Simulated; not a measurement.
# Fe2O3 (Hematite) (R-3c): band structure with PBE

Aim: the band structure of Fe2O3 (Hematite) with PBE.

Everything below comes from runs of the program. Logs are shortened: lines on timing, memory, paths and dates and some standing lists are left out, and cuts for length are marked.

**1. The structure**

The structure is trigonal, space group R-3c (No. 167). The conventional cell has a = 5.038 Å, b = 5.038 Å, c = 13.772 Å, α = 90.00°, β = 90.00°, γ = 120.00°. Fe (site symmetry 3) has 6 O at 1.95 to 2.12 Å as nearest neighbours. O (site symmetry 2) is surrounded by 4 Fe at 1.95 to 2.12 Å.

**2. Band structure, PBE, collinear spin, ferromagnetic start**

Contents of input.yaml:

```yaml
crystal:
  lattice:
    - [2.519, 1.4543453281, 4.5906666667]
    - [-2.519, 1.4543453281, 4.5906666667]
    - [0.0, -2.9086906562, 4.5906666667]
  atoms:
    - { symbol: Fe, position: [0.3553, 0.3553, 0.3553], spin: 3.0 }
    - { symbol: Fe, position: [0.1447, 0.1447, 0.1447], spin: 3.0 }
    - { symbol: Fe, position: [0.6447, 0.6447, 0.6447], spin: 3.0 }
    - { symbol: Fe, position: [0.8553, 0.8553, 0.8553], spin: 3.0 }
    - { symbol: O, position: [0.5559, 0.25, 0.9441] }
    - { symbol: O, position: [0.25, 0.9441, 0.5559] }
    - { symbol: O, position: [0.9441, 0.5559, 0.25] }
    - { symbol: O, position: [0.4441, 0.75, 0.0559] }
    - { symbol: O, position: [0.75, 0.0559, 0.4441] }
    - { symbol: O, position: [0.0559, 0.4441, 0.75] }
hamiltonian:
  xc: pbe
  pseudopotentials: { kind: paw, accuracy: stringent }
magnetization:
  spin_polarized: true
kpoints:
  mp_grid: { grid: [7, 7, 7] }
  band_path:
    path:
      - [[0.0, 0.0, 0.0], [0.5, 0.0, 0.0], [0.5, 0.2335768627, -0.2335768627]]
      - [[0.7664231373, 0.5, 0.2335768627], [0.5, 0.5, 0.5], [0.0, 0.0, 0.0], [0.3667884314, 0.0, -0.3667884314]]
      - [[0.6332115686, 0.3667884314, 0.0], [0.5, 0.5, 0.0], [0.6332115686, 0.6332115686, 0.2335768627], [0.5, 0.5, 0.5]]
      - [[0.5, 0.0, 0.0], [0.7664231373, 0.3667884314, 0.3667884314]]
    npoints: 10
scf:
  occupations: { method: fermi_dirac, width: 0.05 }
  n_extra_bands: 25
output:
  forces: true
  stress: true
  eigenvalues: true
  fatbands: false
```

Potentials or basis: SSSP precision PAW.

Started as:

```sh
> dft run input.yaml --threads 2 --pin off --max-ram 5120MiB --backend cpu --events-out ev --progress --plain --runs-dir out
```

Output:

```text
Warning: The stringent table, which hamiltonian.pseudopotentials names, holds the potential of the library's standard table for Fe, O (one content_sha256, or a second file that the publisher made of the same generator input, which states another). The run takes no other species from the library, so that hamiltonian.pseudopotentials.accuracy: standard would change no potential of it. For O the stringent table recommends other cutoffs, which a deck that states both cutoffs itself does not take, and that is all that sets it apart from standard there. The deck needs no change, but a comparison with a run at hamiltonian.pseudopotentials.accuracy: standard does not test the potential of Fe, O. With hamiltonian.pseudopotentials.accuracy and source left out a run reads another potential of Fe, O, from this project's own files. To test it, run on another potential, such as that of hamiltonian.pseudopotentials: {kind: paw}
Warning: RAYON_NUM_THREADS=2 ignored (pool sized by the plan → 2); use --threads N
scf.n_extra_bands = 25 over 50 filled bands (N_el = 100.0): the run solves 75 bands
Engine: dft, aarch64-unknown-linux-gnu
Pseudopotentials: kind: paw
Pseudopotential: Fe, paw, valence charge 16, recommended cutoff 1224.512381 eV (normal), Fe.paw
Pseudopotential: O, paw, valence charge 6, recommended cutoff 1020.426984 eV (normal), O.paw
Functional definition: PBE
  parameter kappa = 0.804
  parameter beta = 0.06672455060314922
  exchange = pbe_x(kappa = kappa, mu = beta*pi^2/3)
  correlation = pbe_c(beta = beta)
Crystal: 10 atoms, lattice volume = 100.907 Å³
Basis set: ecut = 1224.512381 eV, 9831 PW (Γ), exchange–correlation on 240×240×240 points (8 copies of the dense FFT grid, shifted against one another)
Bands: 75, of which v1, the nominal top of the filled ones, is band 50 counted from 1 (49 counted from 0)
Symmetry: 12 space group operations
Space group: R-3c (ITA 167), of the structure as read, at distance tolerance 4.7e-5 Å
Magnetic group: BNS 167.103 (UNI 1333), of the structure as read, at distance tolerance 4.7e-5 Å
k-points: 44 of 343
Non-local potential: Fe, projectors of the file, l = 0: 2, l = 1: 2, l = 2: 2
Non-local potential: O, projectors of the file, l = 0: 2, l = 1: 2
PAW form: compensated (Kresse and Joubert's): semilocal exchange-correlation on the pseudo side sees the compensation charge
PAW one-centre angular grid: Fe, 590 points (default); XC on 64 Gauss nodes
PAW one-centre angular grid: O, 110 points (default); XC on 64 Gauss nodes
Initial density: superposition of atomic densities (chi_scale 0.1, normalization cell, long waves kept (reshape's long-wave potential 0.00 eV rms))
Starting moments: Σ|m| = 12 μB on 4 of 10 sites
Initial wavefunctions: pseudopotential atomic-orbital guess
Functional: x = pbe(κ = 0.804, μ = 0.2195149727645171), c = pbe(β = 0.06672455060314922)
SCF iter   1: F=—  HF=-21320.887709 eV  |F-HF|=—  |Δ(HF+E_count)|=         —  Δρ=9.70e-2 (↑9.12e-2 ↓9.70e-2)  dr2=2.13e1  dr2_m=3.98e-1  M=10.246 μB ∫|m|=10.343 μB  β_m=0.30  ethr=3.10e-3  ⟨swp⟩=8.6  Hψ=33953  notcnv=0  defer=289
Mixer restart at iter 1: flushing history
[... 25 lines left out ...]
SCF 2 converged in 2 iterations: F = -21320.275916 eV  dr2 = 1.87e-8
WARN: the run takes no state from an SCF towards the filling of the open d shells in which the orbitals that avoid the neighbouring atoms hold both spins ahead of the others, with the run's symmetry operations kept: the memory left no room for the minimisation of its SCF, so that no field was tried
WARN: an SCF from antiferromagnetic starting moments (-3.12, 3.12, -3.12, 3.12, 0.00, 0.00, 0.00, 0.00, 0.00, 0.00 Bohr magnetons, atom by atom) was not made, by what the run has read of turns of its moments that order reads lower: the deck asks for what bars it, or types moments that do (magnetization.spin_polarized, in the input reference, names some of the keys), or the run goes by scf.lower_state_search: light, the default, which as a rule tries one only behind a close that has lost an order of both signs, or on which an open d or half-filled 4f shell of a PAW file has lost a moment that was set nearer to Hund's than to what is left; or, under a Hubbard U, one that names an f shell that the input leaves bare beside given moments, or a larger moment for a shell of low spin that is given one. standard, with a start from the atoms, tries one behind each close (in a relaxation, ahead of its steps or at their end). To set out from that order, type those moments (crystal.atoms[].spin; where shells were raised to Hund's moment, beside crystal.symmetry.detect: false) under scf.lower_state_search: light. The bands of the close that named these starting moments, or of the one ahead of a search that led to it (under cold or Methfessel-Paxton smearing those of the Gaussian ahead of it) read a cost of -1847.08 meV for the turn to them, carried on from a small turn (-1847.08 by the pairs of d shells alone)
NSCF: frozen V_eff on 94 k-points
SCF converged after 14 iterations
Magnetization: 14.0142 μB (57.0071 up, 42.9929 down)
Absolute magnetization: 14.0262 μB (∫|ρ↑−ρ↓|, with the PAW one-centre terms)
Spin contamination: 0.1557 ħ² per cell (⟨S²⟩ above its minimum at these occupations)
Per-site moments (μB) at R_I (Å): [(2.919830475549788, 0.802588261669246), (2.9198304755497864, 0.8025882616692461), (2.9198304755497877, 0.8025882616692464), (2.919830475549787, 0.8025882616692465), (0.1639512947464146, 0.8025882616692465), (0.16395129474641512, 0.8025882616692464), (0.16395129474641462, 0.8025882616692465), (0.16395129474641432, 0.8025882616692461), (0.16395129474641523, 0.8025882616692461), (0.163951294746414, 0.802588261669246)]
Free energy (F): -21320.275916 eV
Harris-Foulkes:  -21320.275916 eV  (|F-HF|=1.13e-9)
Internal energy: -21320.174561 eV  (E = F + TS)
E sigma→0 (E₀):  -21320.225239 eV
Entropy (-TS):   -0.101355 eV (-10.136 meV/atom)
Fermi energy:    11.406897 eV
--- Per-component energies (eV) ---
  E_band       = -1309.188578
  E_kinetic    = 4782.277365
  E_local      = -11073.113247  (includes V_loc(G=0)·N_el)
  E_nonlocal   = -2257.581096
  E_hartree    = 5007.121923
  E_xc         = -2497.270535
  E_vxc        = -2691.953331  (∫ρ·V_xc dr)
  E_paw        = -4921.361440  (= ΣΔE_a)
  E_vpaw       = -83.061717  (= ΣTr[D̂ρ^β])
  E_aug_tail   = 0.000108  (compensation charges beyond the density's cutoff)
  E_ewald      = -10360.247639
  E_smearing   = -0.101355  (= −TS)
  E_closure    = 0.000000  (closes the sum)
  Σ components = -21320.275916   (vs F -21320.275916, Δ=0.00e0)
--- Forces (eV/Å), atoms counted from 1 ---
  atom   1  Fe     0.00000000    -0.00000000    -0.88958542
  atom   2  Fe     0.00000000     0.00000000     0.88958542
  atom   3  Fe    -0.00000000     0.00000000     0.88958542
  atom   4  Fe    -0.00000000    -0.00000000    -0.88958542
  atom   5  O      0.05545275     0.09604699    -0.00000000
  atom   6  O      0.05545275    -0.09604699     0.00000000
  atom   7  O     -0.11090551    -0.00000000     0.00000000
  atom   8  O     -0.05545275    -0.09604699     0.00000000
  atom   9  O     -0.05545275     0.09604699    -0.00000000
  atom  10  O      0.11090551    -0.00000000     0.00000000
  max |Σ_I F_I| component: 2.27e-16 eV/Å
--- Stress (GPa, compression-positive) ---
       -3.161088       0.000000       0.000000
       -0.000000      -3.161088       0.000000
       -0.000000       0.000000      -3.615813
  P = ⅓ Tr σ = -3.3127 GPa (-33.127 kbar)
--- Band table (eV; the first three rows and the last of 88) ---
  k-point 0 ↑: bands = ["-78.5872", "-78.5845", "-78.5830", "-78.5808", "-44.6484", "-44.6416", "-44.6182", "-44.6176", "-44.5957", "-44.5957", "-44.5934", "-44.5934", "-44.5723", "-44.5723", "-44.5676", "-44.5676", "-8.7406", "-7.2334", "-7.1563", "-7.1563", "-7.1283", "-7.1283", "3.6492", "4.6215", "4.6215", "4.6595", "4.6595", "4.7173", "5.4152", "5.4152", "5.5590", "5.7147", "5.7147", "6.5878", "6.8819", "6.8819", "7.1483", "7.5546", "7.7297", "7.7297", "8.0763", "8.0763", "8.2694", "8.3829", "8.3829", "8.4305", "8.4766", "8.4766", "9.1483", "9.7463", "9.7463", "9.9660", "10.3018", "10.3018", "10.7130", "10.7130", "11.5983", "11.5983", "12.1478", "12.1478", "15.1654", "19.1636", "21.2741", "21.7957", "22.4611", "22.5013", "22.5013", "23.0307", "23.0307", "23.2856", "23.5783", "23.7058", "23.7058", "24.9323", "24.9323"]
  k-point 1 ↑: bands = ["-78.5870", "-78.5844", "-78.5831", "-78.5810", "-44.6480", "-44.6417", "-44.6184", "-44.6179", "-44.5957", "-44.5955", "-44.5936", "-44.5923", "-44.5719", "-44.5717", "-44.5695", "-44.5675", "-8.6647", "-7.2763", "-7.1830", "-7.1718", "-7.1449", "-7.1263", "3.7193", "4.4841", "4.5545", "4.6889", "4.6919", "4.7460", "5.4124", "5.4524", "5.5575", "5.6656", "5.8199", "6.5356", "6.7346", "7.0102", "7.2791", "7.5621", "7.6502", "7.8338", "8.0359", "8.1267", "8.2130", "8.3338", "8.4120", "8.4387", "8.5013", "8.6514", "9.1069", "9.6257", "9.6432", "9.8539", "10.2968", "10.3626", "10.7602", "10.8348", "11.5634", "11.5868", "12.0047", "12.0381", "15.5678", "19.4856", "20.9743", "21.2726", "21.7750", "21.9959", "22.8507", "22.9323", "23.4687", "23.5627", "23.7984", "24.0212", "24.0295", "25.1606", "25.2967"]
  k-point 2 ↑: bands = ["-78.5863", "-78.5842", "-78.5834", "-78.5815", "-44.6469", "-44.6423", "-44.6189", "-44.6188", "-44.5959", "-44.5958", "-44.5931", "-44.5884", "-44.5743", "-44.5718", "-44.5702", "-44.5675", "-8.4502", "-7.4739", "-7.1986", "-7.1983", "-7.1675", "-7.1321", "3.8522", "4.3809", "4.4531", "4.6672", "4.7472", "4.8345", "5.3559", "5.4800", "5.4905", "5.8065", "6.0358", "6.2942", "6.6670", "6.9688", "7.3882", "7.4966", "7.6425", "7.6896", "8.0301", "8.0439", "8.3589", "8.4442", "8.5244", "8.5793", "8.7138", "8.8828", "9.0005", "9.3101", "9.4162", "9.6752", "10.4364", "10.4805", "10.8805", "11.0631", "11.4602", "11.4849", "11.6993", "11.7684", "16.5566", "20.0561", "20.3654", "20.5339", "20.9258", "21.7862", "22.8704", "23.1577", "23.2801", "23.5626", "23.9594", "25.0176", "25.0583", "25.5596", "26.1065"]
  k-point 43 ↓: bands = ["-74.8883", "-74.8881", "-74.8839", "-74.8837", "-41.0325", "-41.0310", "-41.0262", "-41.0247", "-41.0012", "-40.9998", "-40.9977", "-40.9955", "-40.9616", "-40.9608", "-40.9358", "-40.9355", "-7.7488", "-7.6464", "-6.9029", "-6.8596", "-6.8068", "-6.7776", "5.0848", "5.1688", "5.4478", "5.5483", "5.9172", "5.9873", "6.0293", "6.1985", "6.4673", "6.5452", "6.7052", "6.7601", "7.8329", "7.9326", "8.1381", "8.2603", "8.4223", "8.5930", "11.3283", "11.3284", "11.3911", "11.4199", "11.6053", "11.7062", "11.7437", "11.8167", "11.8624", "11.9322", "12.1363", "12.1986", "12.9900", "13.0720", "13.2399", "13.3551", "13.6359", "13.7929", "14.0135", "14.0716", "18.4262", "18.7109", "21.9848", "22.2251", "22.6115", "23.0318", "23.2606", "23.7845", "23.8888", "24.1109", "25.3116", "25.7215", "25.7281", "26.1706", "26.1862"]
```

It took 5.5 min on 2 threads of Arm Neoverse V1, shared host; peak memory 4.3 GiB.

Results:

- Free energy: -21320.2759 eV
- Pressure: -3.3 GPa
- Largest force: 0.890 eV/Å
- Band gap on the k mesh: none (metal or under the smearing width)
- Net moment: 14.01 μB per cell
- Absolute moment: 14.03 μB per cell
- Site moments: Fe +2.92; O +0.16 μB

Forces in eV/Å, atoms in the order of the input:
```
Fe   0.000  0.000 -0.890
Fe   0.000  0.000  0.890
Fe   0.000  0.000  0.890
Fe   0.000  0.000 -0.890
O    0.055  0.096  0.000
O    0.055 -0.096  0.000
O   -0.111  0.000  0.000
O   -0.055 -0.096  0.000
O   -0.055  0.096  0.000
O    0.111  0.000  0.000
```

Stress tensor (GPa, compression positive):
```
-3.16  0.00  0.00
 0.00 -3.16  0.00
 0.00  0.00 -3.62
```

Levels at the corners of the path, in eV from the Fermi level:
Spin up:
```csv
point,band 55,band 56,band 57,band 58,band 59,band 60
Γ,-0.69,-0.69,0.19,0.19,0.74,0.74
L,-0.37,-0.37,-0.24,-0.24,0.16,0.16
B1,-0.57,-0.57,0.08,0.08,0.39,0.39
B,-0.57,-0.57,0.08,0.08,0.39,0.39
Z,-0.87,-0.87,0.27,0.27,0.27,0.27
Γ,-0.69,-0.69,0.19,0.19,0.74,0.74
X,-0.84,-0.21,-0.15,0.19,0.30,0.50
Q,-0.84,-0.21,-0.15,0.19,0.30,0.50
F,-0.97,-0.63,-0.05,0.27,0.36,0.53
P1,-0.83,-0.40,-0.04,-0.01,0.26,0.51
Z,-0.87,-0.87,0.27,0.27,0.27,0.27
L,-0.37,-0.37,-0.24,-0.24,0.16,0.16
P,-0.83,-0.40,-0.04,-0.01,0.26,0.51
```
Spin down:
```
point  band 39  band 40  band 41  band 42  band 43  band 44  band 45  band 46  band 47  band 48
    Γ    -2.55    -2.50    -0.25    -0.25    -0.19     0.06     0.06     0.09     0.09     0.32
    L    -2.55    -2.55    -0.46    -0.46     0.20     0.20     0.37     0.37     0.46     0.46
   B1    -2.74    -2.74    -0.44    -0.44    -0.05    -0.05     0.25     0.25     0.49     0.49
    B    -2.74    -2.74    -0.44    -0.44    -0.05    -0.05     0.25     0.25     0.49     0.49
    Z    -3.03    -3.03     0.01     0.01     0.01     0.01     0.35     0.35     0.37     0.37
    Γ    -2.55    -2.50    -0.25    -0.25    -0.19     0.06     0.06     0.09     0.09     0.32
    X    -2.95    -2.58    -0.53    -0.45    -0.04    -0.03     0.21     0.38     0.39     0.45
    Q    -2.95    -2.58    -0.53    -0.45    -0.04    -0.03     0.21     0.38     0.39     0.45
    F    -3.08    -2.66    -0.39    -0.38    -0.18    -0.11     0.19     0.31     0.34     0.39
   P1    -3.12    -2.66    -0.37    -0.31    -0.22     0.04     0.28     0.33     0.35     0.46
    Z    -3.03    -3.03     0.01     0.01     0.01     0.01     0.35     0.35     0.37     0.37
    L    -2.55    -2.55    -0.46    -0.46     0.20     0.20     0.37     0.37     0.46     0.46
    P    -3.12    -2.66    -0.37    -0.31    -0.22     0.04     0.28     0.33     0.35     0.46
```

Caveat: the magnetic or orbital state may not be the lowest; semilocal functionals often make such compounds metallic where correlation or magnetic order opens a gap, which also shifts bond lengths; only a ferromagnetic start was run, and an antiferromagnetic order may lie lower in energy.
